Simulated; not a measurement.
# MgO: the effect of functional

MgO:

```xyz
2
Lattice="2.9183 0.0000 0.0000 -1.4592 2.5273 0.0000 0.0000 0.0000 2.6617" Properties=species:S:1:pos:R:3 pbc="T T T"
Mg    0.0000    0.0000    0.0000
O     0.0000    1.6849    1.3308
```

Measurements of this composition are mostly on another form, of space group No. 225.

The cell isn't the ideal one: volume scaled by 0.98.

Alike in all runs:

```yaml
Program: an electronic-structure code
Task: single point
Potentials_or_basis: all-electron LAPW, scalar-relativistic
Basis_error_allowed: 0.001 eV/atom
k_mesh: 10 × 10 × 10
Occupations: fermi-dirac, width 0.05 eV
Spin: no spin polarisation
```

| functional | cutoff | gap on the mesh (eV) | pressure (GPa) |
| --- | --- | --- | --- |
| LDA | 300 eV (chosen from the basis error) | ? | ? |
| PBEsol | 299 eV (chosen from the basis error) | 3.08 | -1.1 |
| r2SCAN | 300 eV (chosen from the basis error) | 3.95 | -2.5 |

Question: What does the run with functional LDA give?

Answer: gap on the mesh 3.11 eV; pressure -6.6 GPa.

A k mesh can miss the band edges.

The runs don't all hold the same shells in valence.

Runs at the PBE level aren't shown here.

Wall time of the runs with 2 atoms in the input: LDA single point, 8.3 s; PBEsol single point, 8.4 s; r2SCAN single point, 9.6 s. They ran on one thread of Intel Xeon Platinum 8488C (Sapphire Rapids). The times give a sense of scale, and aren't a controlled comparison. The hosts were shared, so the times are rough. The program was a development build.
